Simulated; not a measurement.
Runs of the program on Fe. The typed cell holds 2 atoms: a = 2.415 Å, b = 2.647 Å, c = 4.273 Å, α = 89.96°, β = 89.90°, γ = 63.01°. This isn't the form of Fe at room conditions, which is bcc.

| spin | fixed moment (μB) | k mesh | gap on the mesh (eV) | pressure (GPa) | moment (μB) | largest force (eV/Å) |
| --- | --- | --- | --- | --- | --- | --- |
| collinear, ferromagnetic start | - | 12 × 11 × 6 | none | -11.9 | 5.00 | 0.08 |
| collinear, ferromagnetic start | 6.0 | 10 × 9 × 5 | - | (a) | 6.00 | 0.12 |
| collinear, random start | - | 12 × 11 × 6 | none | -11.9 | 5.00 | 0.08 |
| collinear, ferromagnetic start | 9.0 | 10 × 9 × 5 | - | 70.8 | 9.00 | 0.70 |

Alike in all rows: task single point; level PBEsol; potentials or basis built-in PAW; cell as given; cutoff (eV) 420; smearing fermi-dirac 0.05 eV.

Question: Fill in the values left out.

Answer: (a) 0.5.

Caveats: the PAW data sets come from PBE, with cores solved anew for the run's functional, which leaves a small shift of forces and pressure; the total moment is fixed, so each spin has its own Fermi level (some runs); the thresholds are loose for stress (some runs); the pressure on the cell as given is tens of GPa (some runs).

A gap of «none» marks a metal or a gap under the smearing width.

Timing: 4 timed runs behind this (PBEsol single point; inputs of 2 atoms) needed 6.7 to 60 s of wall time each, on 2 threads of Arm Neoverse V2. Launch command: `dft run input.yaml --threads 2 --pin off --max-ram 5632MiB --backend cpu --events-out ev --progress --plain --runs-dir out`. The hosts were shared with other jobs. The program was a development build.
